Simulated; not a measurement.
Starting structure, Zn put at a top S site (MoS₂, R3m (No. 160), (1 1 0) face):

```xyz
16
Lattice="5.4611 0.0000 0.0000 1.8204 5.9965 0.0000 0.0000 0.0000 25.3059" Properties=species:S:1:pos:R:3 pbc="T T T"
Mo    2.7305    0.0003    8.5000
S     4.5509    1.5632    8.5000
S     6.3712    4.4325    8.5000
Mo    5.4611    0.0003   10.0765
S     1.8204    1.5632   10.0765
S     3.6407    4.4325   10.0765
Mo    2.6837    0.0003   11.6766
S     4.5426    1.5249   11.7019
S     6.3677    4.4689   11.7027
Mo    5.4954    0.0005   13.3284
S     1.7815    1.5987   13.2359
S     3.6062    4.3880   13.2302
Mo    2.8200   -0.0068   14.6388
S     4.4892    1.5455   14.9071
S     6.3326    4.4557   14.9285
Zn    6.3326    4.4557   17.2085
```

Method: DFT PBE+D3(BJ), scalar-relativistic, plane waves, PAW. Settings: cutoff 420 eV, Γ-centred mesh 5×5×1 on the computed 16-atom cell, Gaussian smearing of 0.05 eV; no spin polarisation. A dipole correction removes the field between periodic images along c.

Atoms 1, 2, 3, 4, 5, 6 (counted from 1) are held. The cell is fixed. Force threshold 0.03 eV/Å.

Q: Where does it end?

A: The energy falls by 1.862 eV in 23 steps, to:

```yaml
crystal:
  lattice:
    - [5.46107, 0.00000, 0.00000]
    - [1.82036, 5.99653, 0.00000]
    - [0.00000, 0.00000, 25.30590]
  atoms:
    - { symbol: Mo, position: [0.49998, 0.00005, 0.33589] }
    - { symbol: S, position: [0.74644, 0.26068, 0.33589] }
    - { symbol: S, position: [0.92028, 0.73917, 0.33589] }
    - { symbol: Mo, position: [0.99998, 0.00005, 0.39819] }
    - { symbol: S, position: [0.24644, 0.26068, 0.39819] }
    - { symbol: S, position: [0.42028, 0.73917, 0.39819] }
    - { symbol: Mo, position: [0.49442, 0.99975, 0.46105] }
    - { symbol: S, position: [0.74645, 0.25714, 0.46179] }
    - { symbol: S, position: [0.91886, 0.74223, 0.46175] }
    - { symbol: Mo, position: [0.99987, 0.99981, 0.52428] }
    - { symbol: S, position: [0.24170, 0.26119, 0.52366] }
    - { symbol: S, position: [0.41626, 0.73635, 0.52334] }
    - { symbol: Mo, position: [0.49424, 0.99787, 0.58275] }
    - { symbol: S, position: [0.72450, 0.25971, 0.59035] }
    - { symbol: S, position: [0.90173, 0.73908, 0.59059] }
    - { symbol: Zn, position: [0.08049, 0.00178, 0.63422] }
```

The end is the local minimum or symmetric point that this start leads to. The slab is only 6.3 Å thick, so the energy isn't converged with thickness.

An atom lies near a switch of its D3 coefficient C6 between reference coordination numbers, so the dispersion energy changes steeply there and can make or shift the minimum.

Cost: 1 run of about 53 core-minutes, on Arm Neoverse V2 (shared hosts).